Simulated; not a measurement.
## InAs (F-43m)

All numbers below come from DFT PBEsol, scalar-relativistic, plane waves, PAW.

Cutoff 420 eV; k points 12×12×12 on the computed 2-atom cell (Γ-centred); Gaussian smearing, width 0.10 eV; no spin polarisation.

The structure is relaxed at this level of theory with its symmetry kept.

```xyz
2
Lattice="0.0000 3.0439 3.0439 3.0439 0.0000 3.0439 3.0439 3.0439 0.0000" Properties=species:S:1:pos:R:3 pbc="T T T"
In    0.0000    0.0000    0.0000
As    1.5219    1.5219    1.5219
```

Q: Formation energy from the elements' standard states (uncorrected)?

A: -0.200 eV/atom.

Q: Kohn–Sham band gap?

A: zero, with almost no states at the Fermi level.

Q: Density of states at the Fermi level?

A: 0.00 states/eV per cell (so small that it hangs on the mesh: a semimetal, or crossings between mesh points).

Q: Löwdin character within 0.5 eV of the Fermi level?

A: As 4p 84 %, In 5p 12 %.

Q: Bulk modulus?

A: 56 GPa.

Q: Its pressure derivative?

A: 4.7.

Q: Bader charges (e)?

A: In (1 in the cell) 0.70, As (1 in the cell) -0.70.

Run times: 11 of the runs behind this needed 4.3 to 45 s of wall time each (median 6.2 s), on 1 to 4 threads of Arm Neoverse V1 or Arm Neoverse V2 (where recorded). Some hosts were shared, and the program was a development build.
